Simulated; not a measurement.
A crystal relaxed with r2SCAN in a plane-wave code has space group R-3m:H (No. 166) and a = 7.317 Å, c = 18.371 Å.

| atom | site | x | y | z |
| --- | --- | --- | --- | --- |
| Xx | 6c | 0.0000 | 0.0000 | 0.8773 |
| Te | 9e | 0.5000 | 0.5000 | 0.0000 |
| Te | 3b | 0.6667 | 0.3333 | 0.8333 |
| O | 18h | 0.5933 | 0.7966 | 0.9815 |
| O | 18h | 0.9392 | 0.4696 | 0.8986 |

The r2SCAN gap is indirect, 0.97 eV (k = (0.396, 0.495, -0.391) to T), below the direct gap of 0.98 eV at T. Least and direct gap differ so little that the kind isn't settled. With HSE06 the valence top lies at k = (0.396, 0.495, -0.391) and the conduction bottom at T, 1.53 eV higher; the smallest vertical gap, at T, is 1.55 eV. Least and direct gap differ so little that the kind isn't settled. PBE gives an indirect gap of 0.79 eV, from T–H₂ (0.40 of the way from T) to T; the least direct gap is 0.80 eV at T. Least and direct gap differ so little that the kind isn't settled. Meshes: r2SCAN 4×4×4, HSE06 4×4×4, PBE 4×4×4. r2SCAN's ε∞ is 5.2 along x and y, 7.6 along z.

Q: Which element is Xx?
A. Rb
B. Li
C. H
D. Cs

A: D. Xx is Cs: CsTe₂O₆ (R-3m) from a database structure. Cs is surrounded by 18 O at 3.20–3.90 Å; Te is surrounded by 6 O at 1.90–1.95 Å; Te is surrounded by 6 O at 2.10 Å; O is surrounded by 2 Te at 1.95 Å and 3 Cs at 3.21–3.90 Å; O is surrounded by 2 Te at 1.90–2.10 Å and 3 Cs at 3.20–3.70 Å.

(Simulation; spin polarisation is off.)

Spin-orbit coupling is left out, which matters wherever the heavy atoms make up the band edges.

Where an edge lies off the special points, it is a point of the mesh or the k point where a search put PBE's edge or least direct gap, reused for the other functionals, whose own edges may lie a little apart; PBE's own value is read along its path and can be a few hundredths of an eV high.

Coordinates of k points refer to the reciprocal vectors of the primitive cell of the runs.

For a response run the program warns that the ground state's bands aren't all converged, so ε∞ carries an extra error.

Cost: 7 timed runs behind this (inputs of 18 atoms) needed 8.5 s to 2.7 min of wall time each (median 19 s), on one NVIDIA H100 GPU, with 4 threads of AMD EPYC 7R13 (Zen 3). For example: r2SCAN single point, 8.5 s; PBE band structure, 12 s; PBE relaxation, 18 s; r2SCAN relaxation, 19 s; HSE06 single point, 2.3 min. This isn't a like-for-like benchmark. The hosts were shared, and the program was a development build.
